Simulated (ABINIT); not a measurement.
The system is Te2Pd (Merenskyite).

```
Te Pd
1.0
     4.03650    0.00000    0.00000
    -2.01825    3.49571    0.00000
     0.00000    0.00000    5.12620
Te Pd
2 1
Direct
  0.66667 0.33333 0.75000
  0.33333 0.66667 0.25000
  0.00000 0.00000 0.00000
```

Base run:

- Program: ABINIT 10.8.3 (patched build)
- Functional: PBE
- Potentials or basis: JTH PAW PBE v2.0
- Cutoff: 626 eV
- k mesh: 6 × 6 × 4
- Occupations: fermi-dirac, width 0.05 eV
- Spin: no spin polarisation

Its results: band gap on the k mesh none (metal or under the smearing width); pressure 7.7 GPa; largest force 1.087 eV/Å.

Q: The run is repeated on the same cell with these changes: k mesh from 6 × 6 × 4 to 3 × 3 × 2. What comes out?

A: Band gap on the k mesh none (metal or under the smearing width); pressure 9.0 GPa; largest force 0.983 eV/Å.

Caveats: some runs use coarse meshes; the cell's inner coordinates are idealised or old, which leaves forces on the atoms.

Of two timed runs behind this (PBE single point; inputs of 3 atoms), the shorter took 14 s of wall time and the longer 81 s, on one thread of Intel Xeon 6975P-C (Granite Rapids). Launch command: `abinit run.abi > log 2>&1`. The hosts were shared with other jobs.
